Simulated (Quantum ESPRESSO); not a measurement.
## BaC2: zone-centre phonons and dielectric response under several settings

```
CELL_PARAMETERS angstrom
-2.20352 2.20352 3.63449
2.20352 -2.20352 3.63449
2.20352 2.20352 -3.63449
ATOMIC_POSITIONS crystal
Ba 0.00000 0.00000 0.00000
C 0.41299 0.41299 0.00000
C 0.58701 0.58701 0.00000
```

The cell comes from a database or a generator and needn't be the stable form of this composition.

All runs used Quantum ESPRESSO 7.5; k mesh 4 × 4 × 4, shifted; relaxed cell; no spin polarisation; cutoff 612 eV; occupations smeared at first, fixed for the response.

| level | potentials | volume (Å³/atom) | lowest optical mode without the field (cm⁻¹) | highest optical mode without the field (cm⁻¹) | ε∞ (mean) | ε0 (mean) | Born charge of atom 1 (e) | sum of the Born charges (e) |
| --- | --- | --- | --- | --- | --- | --- | --- | --- |
| LDA | GBRV 1.5 LDA | 21.63 | 153 | 1893 | 3.68 | 11.4 | 2.54 | -0.01 |
| PBE | GBRV 1.5 PBE | 23.37 | 147 | 1857 | 3.47 | 12.4 | 2.51 | 0.00 |
| PBEsol | GBRV 1.5 PBEsol | 22.36 | 154 | 1863 | 3.61 | 11.9 | 2.53 | 0.00 |
| RPBE | GBRV 1.5 PBE | 24.29 | 132 | 1857 | 3.34 | 13.8 | 2.50 | 0.00 |
| revPBE | GBRV 1.5 PBE | 24.05 | 135 | 1857 | 3.37 | 13.4 | 2.50 | 0.00 |
| WC | GBRV 1.5 PBE | ? | ? | ? | ? | ? | ? | ? |
| vdW-DF-cx | GBRV 1.5 PBE | 22.47 | 168 | 1852 | 3.57 | 11.0 | 2.52 | 0.00 |

**Question.** What stands in the row left open?

**Answer.** Volume 22.39 Å³/atom; lowest optical mode without the field 152 cm⁻¹; highest optical mode without the field 1857 cm⁻¹; ε∞ 3.62; ε0 11.7; Born charge of atom 1 2.52 e; sum of the Born charges 0.00 e.

Caveats: the potentials were made for another functional, which shifts forces and pressure (some runs).

For the row left open. Caveat: the potentials were made for another functional, which shifts forces and pressure.

Wall time of the runs: LDA phonon run, 5.7 min; WC phonon run, 6.4 min; PBEsol phonon run, 6.4 min; PBE phonon run, 6.6 min; revPBE phonon run, 7.1 min; RPBE phonon run, 7.6 min; vdW-DF-cx phonon run, 14 min. They ran on 4 MPI ranks of Intel Xeon at 2.5 GHz (Skylake/Cascade Lake). This isn't a like-for-like benchmark. The hosts were shared, so the times are rough.
